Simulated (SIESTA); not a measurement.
The system is SiO2.

```
Si O
1.0
     5.06907    0.00000    0.00000
    -2.53454    4.38995    0.00000
     0.00000    0.00000    8.55849
Si O
4 8
Direct
  0.33333 0.66667 0.43713
  0.33333 0.66667 0.06287
  0.66667 0.33333 0.56287
  0.66667 0.33333 0.93713
  0.42126 0.00000 0.00000
  0.33333 0.66667 0.25000
  0.66667 0.33333 0.75000
  0.00000 0.57874 0.50000
  0.57874 0.57874 0.00000
  0.57874 0.00000 0.50000
  0.42126 0.42126 0.50000
  0.00000 0.42126 0.00000
```

The cell comes from a database or a generator and needn't be the stable form of this composition.

| Property | Result |
| --- | --- |
| Program | SIESTA 5.4.2 |
| Task | relaxation of cell and atoms |
| Functional | PBE |
| Potentials or basis | PseudoDojo 0.4 standard (PBE files) |
| Basis | DZP (energy shift 0.003 Ry) |
| Grid cutoff | 800 Ry |
| Energy shift | 0.003 Ry |
| k mesh | 4 × 4 × 2 |
| Occupations | fermi-dirac, width 0.05 eV |
| Spin | no spin polarisation |

At the start: pressure 6.7 GPa; volume 15.87 Å³/atom.

Task: Where does the relaxation end?

Result: Over 16 steps the energy falls by 24.5 meV/atom and the volume is 15.53 Å³/atom (-2.1 %); space group P6_322 (No. 182, to 0.05 Å).

The path:
```csv
step,energy change (eV),largest force (eV/Å),pressure (GPa),volume (Å³)
1,0.0000,0.5663,6.74,190.45
2,-0.0452,0.5233,5.97,190.91
3,-0.2376,0.0392,-1.17,195.26
4,-0.2400,0.0375,-0.54,194.82
5,-0.2406,0.0401,-0.50,194.75
6,-0.2624,0.2408,0.33,191.96
7,-0.2772,0.2881,0.37,189.79
8,-0.2876,0.1541,-0.18,188.03
9,-0.2889,0.0317,-0.38,187.96
10,-0.2893,0.0214,-0.44,188.08
11,-0.2898,0.0477,-0.51,188.15
12,-0.2909,0.0834,-0.51,188.01
13,-0.2925,0.0920,-0.39,187.43
14,-0.2935,0.0538,-0.17,186.72
15,-0.2937,0.0129,-0.02,186.41
16,-0.2938,0.0006,0.00,186.36
```

Final structure:
```yaml
crystal:
  lattice:
    - [4.97576, 0.00008, 0.00000]
    - [-2.48782, 4.30918, 0.00000]
    - [0.00000, 0.00000, 8.69149]
  atoms:
    - { symbol: Si, position: [0.33333, 0.66667, 0.43716] }
    - { symbol: Si, position: [0.33333, 0.66667, 0.06284] }
    - { symbol: Si, position: [0.66667, 0.33333, 0.56284] }
    - { symbol: Si, position: [0.66667, 0.33333, 0.93716] }
    - { symbol: O, position: [0.38444, 0.00001, 0.00000] }
    - { symbol: O, position: [0.33333, 0.66667, 0.25000] }
    - { symbol: O, position: [0.66667, 0.33333, 0.75000] }
    - { symbol: O, position: [0.99999, 0.61556, 0.50000] }
    - { symbol: O, position: [0.61557, 0.61557, 0.00000] }
    - { symbol: O, position: [0.61556, 0.99999, 0.50000] }
    - { symbol: O, position: [0.38443, 0.38443, 0.50000] }
    - { symbol: O, position: [0.00001, 0.38444, 0.00000] }
```

Caveat: the basis of atomic orbitals isn't converged, which shifts pressures, moduli and gaps.

Time and hardware: the PBE cell relaxation behind this (12 atoms in its input) needed 36 min (wall time) on one thread of AMD EPYC 7R43 (Zen 3). The host was shared, so the time is rough.
